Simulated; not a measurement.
Predict the output of the script below (the DFT code, driven from Python).

`drho_snge3.py`
```python
"""Density of SnGe3 less that of its sublattices."""

import warnings

import dft
import numpy as np

VECTORS = np.array([
    [-2.182002, 2.182002, 4.449662],
    [2.182002, -2.182002, 4.449662],
    [2.182002, 2.182002, -4.449662],
])
SITES = [
    ("Sn", [0.0, 0.0, 0.0]),
    ("Ge", [0.75, 0.25, 0.5]),
    ("Ge", [0.25, 0.75, 0.5]),
    ("Ge", [0.5, 0.5, 0.0]),
]


def build(cell):
    crystal = dft.Crystal(lattice=dft.Lattice.of(cell))
    for symbol, position in SITES:
        crystal = crystal.atom(symbol, position)
    return crystal


def main() -> None:
    warnings.simplefilter("ignore", dft.DeckWarning)

    # one cutoff and one grid for all runs, so that the fields can be subtracted
    def solve(crystal):
        return (
            crystal.calculation()
            .occupations("gaussian", width=0.1)
            .functional("pbe")
            .basis(460, grid_basis="typed")
            .kpoints(8, 8, 8)
            .density()
            .run(threads=1)
        )


    whole = solve(build(VECTORS))
    difference = whole.density().channels[0].density_e_per_ang3.copy()
    binding = whole.report["free_energy_ev"]
    for element in ["Sn", "Ge"]:
        part = dft.Crystal(lattice=dft.Lattice.of(VECTORS))
        for symbol, position in SITES:
            if symbol == element:
                part = part.atom(symbol, position)
        alone = solve(part)
        difference -= alone.density().channels[0].density_e_per_ang3
        binding -= alone.report["free_energy_ev"]
        print(f"{element} sublattice: {alone.report['n_electrons']:g} electrons, {alone.report['n_iterations']} iterations")

    voxel = abs(np.linalg.det(VECTORS)) / difference.size
    print(f"energy of the crystal less its unpolarised sublattices: {binding / len(SITES):.4f} eV/atom")
    print(f"net charge of the difference {difference.sum() * voxel:.5f} e, charge rearranged {0.5 * np.abs(difference).sum() * voxel:.3f} e")
    print(f"extremes {difference.min():.4f} and {difference.max():.4f} e/A^3")
    for (symbol, position) in SITES:
        index = tuple(int(round(p * n)) % n for p, n in zip(position, difference.shape))
        print(f"  change of the pseudo-density at the grid point nearest {symbol}: {difference[index]:+.4f} e/A^3")


if __name__ == "__main__":
    main()
```

```console
$ python drho_snge3.py
Sn sublattice: 14 electrons, 7 iterations
Ge sublattice: 42 electrons, 6 iterations
energy of the crystal less its unpolarised sublattices: -0.6142 eV/atom
net charge of the difference -0.00000 e, charge rearranged 0.382 e
extremes -0.0252 and 0.0745 e/A^3
  change of the pseudo-density at the grid point nearest Sn: +0.0745 e/A^3
  change of the pseudo-density at the grid point nearest Ge: -0.0174 e/A^3
  change of the pseudo-density at the grid point nearest Ge: -0.0174 e/A^3
  change of the pseudo-density at the grid point nearest Ge: -0.0185 e/A^3
```

Reading the output:
- For a metal this k-point mesh is coarse: on a finer one energies can move by several to tens of meV an atom and pressures by half a GPa or more, differences at one mesh by less.
- Densities and potentials on the grid are those of the valence electrons, and inside the cores they hang on the potentials used.
- This cell is a computed structure, which may not be the phase found in nature.
- Charge moved counts every rearrangement, bonding and polarisation too, and is no transfer between atoms; the bare sublattices are artificial references. Values near the nuclei depend on the potentials.
- Finished in 18 s on 1 thread of Arm Neoverse V1 (shared host), peak memory 0.49 GiB.
